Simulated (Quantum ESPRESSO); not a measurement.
Crystal: In2Au.

```
Au In
1.0
     0.00000    3.25100    3.25100
     3.25100    0.00000    3.25100
     3.25100    3.25100    0.00000
Au In
1 2
Direct
  0.00000 0.00000 0.00000
  0.75000 0.75000 0.75000
  0.25000 0.25000 0.25000
```

```yaml
Program: Quantum ESPRESSO 7.5
Task: phonons
Functional: LDA
Potentials_or_basis: GBRV 1.5 LDA
Cutoff: 612 eV
Density_cutoff: 4898 eV
k_mesh: 7 × 7 × 7
Occupations: cold, width 0.272 eV
Spin: no spin polarisation
Form_of_the_LDA_correlation: PZ81
Mixing_beta: 0.5
Most_SCF_iterations: 120
SCF_threshold: 6e-10 Ry
```

The cell and the atoms were relaxed first, to 22.36 Å³/atom (a = 4.561 Å, b = 4.561 Å, c = 4.561 Å, α = 60.00°, β = 60.00°, γ = 60.00°), and the response was taken there.

Task: What is the highest optical frequency at the zone centre?

Result: 128 cm⁻¹, a mode of symmetry T1u (IR).

Optical modes at Γ, degenerate ones joined:
| cm⁻¹ | components | symmetry | active in |
| --- | --- | --- | --- |
| 120 | 3 | T2g | Raman |
| 128 | 3 | T1u | IR |

Time and hardware: the LDA phonon run behind this needed 14 min of wall time on one thread of Arm Neoverse V1. The host was shared, so the time is rough.
